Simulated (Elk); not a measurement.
NdTe: Fourier components of the all-electron density

```xyz
2
Lattice="0.0000 3.1823 3.1823 3.1823 0.0000 3.1823 3.1823 3.1823 0.0000" Properties=species:S:1:pos:R:3 pbc="T T T"
Nd    0.0000    0.0000    0.0000
Te    3.1823    3.1823    3.1823
```

Atoms are numbered in the order listed.

The conventional cell has a = 6.365 Å, b = 6.365 Å, c = 6.365 Å, α = 90.00°, β = 90.00°, γ = 90.00°. Nd (atom 1) is surrounded by 6 Te at 3.18 Å. Te (atom 2) has 6 Nd at 3.18 Å as nearest neighbours.

The cell is the one relaxed in the Materials Project (mp-570), not relaxed further here; entries there can be hypothetical.

Semilocal functionals without a Hubbard term describe localised f shells poorly; where the shell is localised, the real material differs.

Runs of this kind can end on a higher state of the open shell or of the magnetic order, so this needn't be the ground state of the method.

Spin–orbit coupling is left out, though it moves levels of the heavy atoms by tenths of an eV or more.

Theory: Elk 11.2.3 with local patches, DFT, PBE, all-electron APW+lo, Dirac cores, scalar-relativistic bands.

Sampling and basis: a Γ-centred 8×8×8 k mesh, Fermi–Dirac smearing of 0.0816 eV, R·Kmax = 8 on the mean sphere radius, lmax = 10, spin-polarised from start moments Nd1 up, ending with a cell moment of 3.73 μB; no run of a second program bears this one out, and levels, gaps and moments can depend on Elk's basis and start.

|F| is in electrons for the cell listed above (2 atoms), for atoms at rest (no thermal factor, no anomalous dispersion); h k l refer to that cell's reciprocal vectors, one member of each set of equal d and |F|.

```json
{"h k l": "1 1 1", "count": "8", "d (Å)": "3.6746", "sin θ/λ (1/Å)": "0.136", "F modulus (e)": "6.93"}
{"h k l": "0 1 1", "count": "6", "d (Å)": "3.1823", "sin θ/λ (1/Å)": "0.157", "F modulus (e)": "95.87"}
{"h k l": "1 2 1", "count": "12", "d (Å)": "2.2502", "sin θ/λ (1/Å)": "0.222", "F modulus (e)": "87.18"}
{"h k l": "0 1 2", "count": "24", "d (Å)": "1.9190", "sin θ/λ (1/Å)": "0.261", "F modulus (e)": "6.42"}
{"h k l": "2 0 0", "count": "8", "d (Å)": "1.8373", "sin θ/λ (1/Å)": "0.272", "F modulus (e)": "?"}
{"h k l": "2 2 0", "count": "6", "d (Å)": "1.5911", "sin θ/λ (1/Å)": "0.314", "F modulus (e)": "76.63"}
{"h k l": "3 1 1", "count": "24", "d (Å)": "1.4601", "sin θ/λ (1/Å)": "0.342", "F modulus (e)": "5.63"}
{"h k l": "1 -1 -2", "count": "24", "d (Å)": "1.4232", "sin θ/λ (1/Å)": "0.351", "F modulus (e)": "?"}
{"h k l": "2 3 3", "count": "24", "d (Å)": "1.2992", "sin θ/λ (1/Å)": "0.385", "F modulus (e)": "69.57"}
{"h k l": "3 1 3", "count": "24", "d (Å)": "1.2249", "sin θ/λ (1/Å)": "0.408", "F modulus (e)": "5.27"}
{"h k l": "0 0 3", "count": "8", "d (Å)": "1.2249", "sin θ/λ (1/Å)": "0.408", "F modulus (e)": "5.33"}
{"h k l": "0 2 -2", "count": "12", "d (Å)": "1.1251", "sin θ/λ (1/Å)": "0.444", "F modulus (e)": "64.31"}
{"h k l": "4 1 2", "count": "48", "d (Å)": "1.0758", "sin θ/λ (1/Å)": "0.465", "F modulus (e)": "5.09"}
{"h k l": "1 -3 0", "count": "24", "d (Å)": "1.0608", "sin θ/λ (1/Å)": "0.471", "F modulus (e)": "62.21"}
{"h k l": "3 3 0", "count": "6", "d (Å)": "1.0608", "sin θ/λ (1/Å)": "0.471", "F modulus (e)": "62.19"}
{"h k l": "4 1 3", "count": "24", "d (Å)": "1.0063", "sin θ/λ (1/Å)": "0.497", "F modulus (e)": "?"}
{"h k l": "4 1 0", "count": "24", "d (Å)": "0.9706", "sin θ/λ (1/Å)": "0.515", "F modulus (e)": "5.03"}
{"h k l": "4 2 0", "count": "24", "d (Å)": "0.9595", "sin θ/λ (1/Å)": "0.521", "F modulus (e)": "58.45"}
{"h k l": "4 0 0", "count": "8", "d (Å)": "0.9186", "sin θ/λ (1/Å)": "0.544", "F modulus (e)": "56.93"}
{"h k l": "0 3 4", "count": "24", "d (Å)": "0.8912", "sin θ/λ (1/Å)": "0.561", "F modulus (e)": "4.85"}
{"h k l": "3 -2 0", "count": "24", "d (Å)": "0.8912", "sin θ/λ (1/Å)": "0.561", "F modulus (e)": "4.81"}
{"h k l": "3 5 2", "count": "24", "d (Å)": "0.8826", "sin θ/λ (1/Å)": "0.567", "F modulus (e)": "55.30"}
{"h k l": "1 5 2", "count": "48", "d (Å)": "0.8505", "sin θ/λ (1/Å)": "0.588", "F modulus (e)": "53.98"}
{"h k l": "1 0 -4", "count": "24", "d (Å)": "0.8286", "sin θ/λ (1/Å)": "0.603", "F modulus (e)": "4.76"}
{"h k l": "4 -1 2", "count": "48", "d (Å)": "0.8286", "sin θ/λ (1/Å)": "0.603", "F modulus (e)": "4.67"}
{"h k l": "0 4 4", "count": "6", "d (Å)": "0.7956", "sin θ/λ (1/Å)": "0.628", "F modulus (e)": "51.55"}
{"h k l": "2 2 -3", "count": "24", "d (Å)": "0.7776", "sin θ/λ (1/Å)": "0.643", "F modulus (e)": "4.53"}
{"h k l": "5 4 5", "count": "24", "d (Å)": "0.7718", "sin θ/λ (1/Å)": "0.648", "F modulus (e)": "50.52"}
{"h k l": "4 -1 3", "count": "24", "d (Å)": "0.7718", "sin θ/λ (1/Å)": "0.648", "F modulus (e)": "50.43"}
{"h k l": "3 0 -3", "count": "12", "d (Å)": "0.7501", "sin θ/λ (1/Å)": "0.667", "F modulus (e)": "49.32"}
```

(1) Fill in the row 4 1 3.

(2) Fill in the row 2 0 0.

(3) Fill in the row 1 -1 -2.

(4) What is F(000)?

## Answers

(1) |F| = 60.22 e.

(2) |F| = 81.16 e.

(3) |F| = 72.76 e.

(4) The number of electrons in the cell, 112.

Time and hardware: the Elk run behind this (2 atoms in its input) needed 3.8 min of wall time on one thread (processor not recorded).
